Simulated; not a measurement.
# SiTe2 (P1): convergence with wavefunction cutoff

Aim: find how far wavefunction cutoff must go before the results for SiTe2 settle, at PBE. This setting moves, with any that are tied to it; all else stays.

Everything below comes from runs of the program. Logs are shortened: lines on timing, memory, paths and dates and some standing lists are left out, and cuts for length are marked.

## Step 1: The cell of the first run

The typed cell holds 3 atoms: a = 3.800 Å, b = 3.800 Å, c = 7.079 Å, α = 90.00°, β = 90.00°, γ = 120.00°.

The cell comes from a database or a generator and needn't be the stable form of this composition.

The cell isn't the ideal one: atoms moved at random, drawn with an rms of 0.05 Å.

## Step 2: With wavefunction cutoff 200 eV

Input file input.yaml:

```yaml
crystal:
  lattice:
    - [3.8004703723, 0.0, 0.0]
    - [-1.9002351861, 3.2913038887, 0.0]
    - [0.0, 0.0, 7.0790864]
  atoms:
    - { symbol: Te, position: [0.685669, 0.344605, 0.229541] }
    - { symbol: Te, position: [0.317373, 0.660139, 0.772352] }
    - { symbol: Si, position: [0.00317, 0.00467, -0.000447] }
hamiltonian:
  xc: pbe
  pseudopotentials: { kind: paw }
kpoints:
  mp_grid: { grid: [6, 6, 3] }
scf:
  occupations: { method: fermi_dirac, width: 0.1 }
output:
  forces: true
  stress: true
  eigenvalues: true
basis:
  ecutwfc: "200 eV"
```

Potentials or basis: built-in PAW.

On the command line:

```console
dft run input.yaml --threads 2 --pin off --max-ram 5632MiB --backend cpu --events-out ev --progress --plain --runs-dir out
```

It took 6.5 s on 2 threads of AMD EPYC (Zen 3), shared host; peak memory 0.35 GiB.

Results:

```
Free energy            : -14580.4977 eV
Pressure               : -0.6 GPa
Largest force          : 0.151 eV/Å
Band gap on the k mesh : none (metal or under the smearing width)
```

## Step 3: With wavefunction cutoff 250 eV

input.yaml, as its differences from that of step 2:

```diff
@@ -21,2 +21,2 @@
 basis:
-  ecutwfc: "200 eV"
+  ecutwfc: "250 eV"
```

Potentials or basis: built-in PAW.

On the command line:

```console
dft run input.yaml --threads 2 --pin off --max-ram 5632MiB --backend cpu --events-out ev --progress --plain --runs-dir out
```

Wall time 8.6 s (2 threads of AMD EPYC (Zen 3), shared host); peak memory 0.36 GiB.

What came out:

```
Free energy            : -14593.8533 eV
Pressure               : 0.3 GPa
Largest force          : 0.214 eV/Å
Band gap on the k mesh : none (metal or under the smearing width)
```

## Step 4: With wavefunction cutoff 300 eV

input.yaml, as its differences from that of step 3:

```diff
@@ -21,2 +21,2 @@
 basis:
-  ecutwfc: "250 eV"
+  ecutwfc: "300 eV"
```

On the command line:

```console
dft run input.yaml --threads 2 --pin off --max-ram 5632MiB --backend cpu --events-out ev --progress --plain --runs-dir out
```

It took 8.7 s on 2 threads of AMD EPYC (Zen 3), shared host; peak memory 0.39 GiB.

Results:

* Free energy: -14595.4676 eV
* Pressure: 0.4 GPa
* Largest force: 0.219 eV/Å
* Band gap on the k mesh: none (metal or under the smearing width)

## Step 5: With wavefunction cutoff 350 eV

input.yaml, as its differences from that of step 4:

```diff
@@ -21,2 +21,2 @@
 basis:
-  ecutwfc: "300 eV"
+  ecutwfc: "350 eV"
```

On the command line:

```console
dft run input.yaml --threads 2 --pin off --max-ram 5632MiB --backend cpu --events-out ev --progress --plain --runs-dir out
```

It took 12 s on 2 threads of AMD EPYC (Zen 3), shared host; peak memory 0.41 GiB.

What came out:

- Free energy: -14595.5991 eV
- Pressure: 0.3 GPa
- Largest force: 0.211 eV/Å
- Band gap on the k mesh: none (metal or under the smearing width)

## Step 6: With wavefunction cutoff 400 eV

input.yaml, as its differences from that of step 5:

```diff
@@ -21,2 +21,2 @@
 basis:
-  ecutwfc: "350 eV"
+  ecutwfc: "400 eV"
```

Potentials or basis: built-in PAW.

On the command line:

```console
dft run input.yaml --threads 2 --pin off --max-ram 5632MiB --backend cpu --events-out ev --progress --plain --runs-dir out
```

Run time: 13 s. Hardware: 2 threads of AMD EPYC (Zen 3), shared host; peak memory 0.38 GiB.

Results (log left out):

* Free energy: -14595.6055 eV
* Pressure: 0.3 GPa
* Largest force: 0.211 eV/Å
* Band gap on the k mesh: none (metal or under the smearing width)

## Step 7: With wavefunction cutoff 450 eV

input.yaml, as its differences from that of step 6:

```diff
@@ -21,2 +21,2 @@
 basis:
-  ecutwfc: "400 eV"
+  ecutwfc: "450 eV"
```

On the command line:

```console
dft run input.yaml --threads 2 --pin off --max-ram 5632MiB --backend cpu --events-out ev --progress --plain --runs-dir out
```

It took 15 s on 2 threads of AMD EPYC (Zen 3), shared host; peak memory 0.4 GiB.

It converged, with:

| Quantity | Value |
| --- | --- |
| Free energy | -14595.6077 eV |
| Pressure | 0.3 GPa |
| Largest force | 0.210 eV/Å |
| Band gap on the k mesh | none (metal or under the smearing width) |

## Step 8: With wavefunction cutoff 500 eV

input.yaml, as its differences from that of step 7:

```diff
@@ -21,2 +21,2 @@
 basis:
-  ecutwfc: "450 eV"
+  ecutwfc: "500 eV"
```

On the command line:

```console
dft run input.yaml --threads 2 --pin off --max-ram 5632MiB --backend cpu --events-out ev --progress --plain --runs-dir out
```

It took 18 s on 2 threads of AMD EPYC (Zen 3), shared host; peak memory 0.42 GiB.

It converged, with:

* Free energy: -14595.6085 eV
* Pressure: 0.3 GPa
* Largest force: 0.210 eV/Å
* Band gap on the k mesh: none (metal or under the smearing width)

## Step 9: With wavefunction cutoff 600 eV

input.yaml, as its differences from that of step 8:

```diff
@@ -21,2 +21,2 @@
 basis:
-  ecutwfc: "500 eV"
+  ecutwfc: "600 eV"
```

Potentials or basis: built-in PAW.

On the command line:

```console
dft run input.yaml --threads 2 --pin off --max-ram 5632MiB --backend cpu --events-out ev --progress --plain --runs-dir out
```

Run time: 23 s. Hardware: 2 threads of AMD EPYC (Zen 3), shared host; peak memory 0.46 GiB.

It converged, with:

```yaml
Free_energy: -14595.6088 eV
Pressure: 0.3 GPa
Largest_force: 0.210 eV/Å
Band_gap_on_the_k_mesh: none (metal or under the smearing width)
```

## Step 10: With wavefunction cutoff 800 eV

input.yaml, as its differences from that of step 9:

```diff
@@ -21,2 +21,2 @@
 basis:
-  ecutwfc: "600 eV"
+  ecutwfc: "800 eV"
```

Potentials or basis: built-in PAW.

On the command line:

```console
dft run input.yaml --threads 2 --pin off --max-ram 5632MiB --backend cpu --events-out ev --progress --plain --runs-dir out
```

The program printed:

```text
Warning: RAYON_NUM_THREADS=2 ignored (pool sized by the plan → 2); use --threads N
Engine: dft, x86_64-unknown-linux-gnu
Pseudopotentials: kind: paw
Pseudopotential: Te, paw, valence charge 16, recommended cutoff 420 eV (normal), Te.paw
Pseudopotential: Si, paw, valence charge 4, recommended cutoff 420 eV (normal), Si.paw
Functional definition: PBE
  parameter kappa = 0.804
  parameter beta = 0.06672455060314922
  exchange = pbe_x(kappa = kappa, mu = beta*pi^2/3)
  correlation = pbe_c(beta = beta)
Crystal: 3 atoms, lattice volume = 88.549 Å³
Basis set: ecut = 800 eV, 4575 PW (Γ), exchange–correlation on 72×72×144 points (8 copies of the dense FFT grid, shifted against one another)
Bands: 22, of which v1, the nominal top of the filled ones, is band 18 counted from 1 (17 counted from 0)
Symmetry: 1 space group operations
Space group: P1 (ITA 1), of the structure as read, at distance tolerance 4.5e-5 Å
k-points: 56 of 108 (time reversal used)
Non-local potential: Te, projectors of the file, l = 0: 2, l = 1: 2, l = 2: 2, l = 3: 2
Non-local potential: Si, projectors of the file, l = 0: 2, l = 1: 2, l = 2: 2
PAW form: soft (Blöchl's): semilocal exchange-correlation on the pseudo side does not see the compensation charge
PAW one-centre angular grid: Te, 590 points (default); XC on 64 Gauss nodes
PAW one-centre angular grid: Si, 110 points (default); XC on 64 Gauss nodes
Initial density: superposition of atomic densities (neutral atoms: chi_scale 0, normalization atom), corrected by the library's trained network
Initial wavefunctions: pseudopotential atomic-orbital guess
Functional: x = pbe(κ = 0.804, μ = 0.2195149727645171), c = pbe(β = 0.06672455060314922)
SCF iter   1: F=—  HF=-14595.609605 eV  |F-HF|=—  |Δ(HF+E_count)|=         —  Δρ=2.05e-3  dr2=4.90e-3  ethr=1.77e-3  ⟨swp⟩=6.8  Hψ=6354  notcnv=0
preconditioner: auto → LDOS  [metal: Δε(μ)=0.054 eV  Ē_g=8.404 eV  σ=0.100 eV  W_gap=0.13  n_scr=22 (ndim 8)  ℏωp=15.8 eV  f_vac=0.053  D(μ)=1.62/eV (n_scr^D=4)  β→1.0]
SCF iter   2: F=—  HF=-14595.608998 eV  |F-HF|=—  |Δ(HF+E_count)|=   6.07e-4  Δρ=6.83e-4  dr2=3.03e-4  ethr=1.36e-5  ⟨swp⟩=2.0  Hψ=2695  notcnv=0
SCF iter   3: F=—  HF=-14595.608968 eV  |F-HF|=—  |Δ(HF+E_count)|=   2.97e-5  Δρ=2.50e-4  dr2=4.65e-5  ethr=8.42e-7  ⟨swp⟩=2.0  Hψ=2253  notcnv=0
SCF iter   4: F=—  HF=-14595.608971 eV  |F-HF|=—  |Δ(HF+E_count)|=   2.43e-6  Δρ=6.42e-5  dr2=7.46e-6  ethr=1.29e-7  ⟨swp⟩=2.0  Hψ=2253  notcnv=0
SCF iter   5: F=—  HF=-14595.608970 eV  |F-HF|=—  |Δ(HF+E_count)|=   4.82e-7  Δρ=2.86e-5  dr2=1.11e-6  ethr=2.07e-8  ⟨swp⟩=2.0  Hψ=2028  notcnv=0
SCF iter   6: F=-14595.608970 eV  HF=-14595.608970 eV  |F-HF|=3.73e-8  |Δ(HF+E_count)|=   2.39e-7  Δρ=8.40e-6  dr2=6.07e-8  ethr=2.78e-10  ⟨swp⟩=4.9  Hψ=6703  notcnv=0
SCF 1 converged in 6 iterations: F = -14595.608970 eV  dr2 = 6.07e-8
SCF converged after 6 iterations
Free energy (F): -14595.608970 eV
Harris-Foulkes:  -14595.608970 eV  (|F-HF|=3.73e-8)
Internal energy: -14595.557582 eV  (E = F + TS)
E sigma→0 (E₀):  -14595.583276 eV
Entropy (-TS):   -0.051388 eV (-17.129 meV/atom)
Fermi energy:    7.843585 eV
--- Per-component energies (eV) ---
  E_band       = -536.209745
  E_kinetic    = 401.533680
  E_local      = -2874.364719  (includes V_loc(G=0)·N_el)
  E_nonlocal   = -595.864388
  E_hartree    = 1774.876723
  E_xc         = -303.623295
  E_vxc        = -254.865142  (∫ρ·V_xc dr)
  E_paw        = -9837.167457  (= ΣΔE_a)
  E_vpaw       = -762.398510  (= ΣTr[D̂ρ^β])
  E_aug_tail   = 0.000044  (compensation charges beyond the density's cutoff)
  E_ewald      = -3160.948170
  E_smearing   = -0.051388  (= −TS)
  E_closure    = -0.000000  (closes the sum)
  Σ components = -14595.608970   (vs F -14595.608970, Δ=0.00e0)
--- Forces (eV/Å), atoms counted from 1 ---
  atom   1  Te    -0.12445345    -0.06072634     0.03999060
  atom   2  Te     0.13751055     0.09734134    -0.12582437
  atom   3  Si    -0.01305510    -0.03661237     0.08583011
  max |Σ_I F_I| component: 3.67e-6 eV/Å
--- Stress (GPa, compression-positive) ---
       -0.198469      -0.518264      -0.697856
       -0.518264       0.411020      -0.421330
       -0.697856      -0.421330       0.749914
  P = ⅓ Tr σ = 0.3208 GPa (3.208 kbar)
--- Band table (eV; the first three rows and the last of 56) ---
  k-point 0: bands = ["-28.8904", "-28.8900", "-28.8708", "-28.8704", "-28.8461", "-28.8340", "-28.8262", "-28.8254", "-28.8152", "-28.8066", "-5.5938", "-3.6794", "1.3547", "6.7584", "6.9861", "7.3975", "7.7262", "7.7350", "8.7168", "10.7124", "11.1065", "11.2734"]
  k-point 1: bands = ["-28.8904", "-28.8900", "-28.8708", "-28.8704", "-28.8460", "-28.8340", "-28.8262", "-28.8254", "-28.8152", "-28.8067", "-5.5439", "-3.8186", "1.8396", "5.5494", "6.9763", "7.3677", "7.7679", "7.7758", "9.3884", "10.6132", "10.9589", "11.1758"]
  k-point 2: bands = ["-28.8901", "-28.8882", "-28.8704", "-28.8687", "-28.8467", "-28.8344", "-28.8269", "-28.8243", "-28.8155", "-28.8057", "-5.2612", "-3.4410", "1.4660", "4.7377", "6.0722", "6.3164", "6.9870", "8.0084", "9.5118", "10.7358", "11.3813", "12.2280"]
  k-point 55: bands = ["-28.8899", "-28.8823", "-28.8703", "-28.8626", "-28.8486", "-28.8354", "-28.8290", "-28.8212", "-28.8162", "-28.8026", "-3.2895", "-2.9678", "-0.0873", "2.4024", "4.8496", "5.1077", "6.5021", "7.0753", "7.3380", "10.6427", "11.2414", "12.0059"]
```

It took 26 s on 2 threads of AMD EPYC (Zen 3), shared host; peak memory 0.56 GiB.

Results:

| Property | Result |
| --- | --- |
| Free energy | -14595.6090 eV |
| Pressure | 0.3 GPa |
| Largest force | 0.210 eV/Å |
| Band gap on the k mesh | none (metal or under the smearing width) |

## Step 11: Summary

```
wavefunction cutoff  energy less the tightest run, at zero smearing (meV/atom)  pressure (GPa)  largest force (eV/Å)  SCF cycles  CPU time (s)  peak memory (GiB)
             200 eV                                                    5037.07           -0.64                 0.151           7           8.4               0.35
             250 eV                                                     585.22            0.35                 0.214           7            12               0.36
             300 eV                                                      47.11            0.36                 0.219           6            13               0.39
             350 eV                                                       3.28            0.33                 0.211           6            16               0.41
             400 eV                                                       1.16            0.32                 0.211           6            18               0.38
             450 eV                                                       0.42            0.32                 0.210           6            22                0.4
             500 eV                                                       0.17            0.32                 0.210           6            27               0.42
             600 eV                                                       0.06            0.32                 0.210           6            36               0.46
             800 eV                                                       0.00            0.32                 0.210           6            45               0.56
```

Against the tightest run, the energy stays within 1 meV/atom from 450 eV on; the pressure stays within 0.1 GPa from 250 eV on; the largest force stays within 0.005 eV/Å from 350 eV on. The tightest run that finished is the yardstick and may itself not be fully converged.
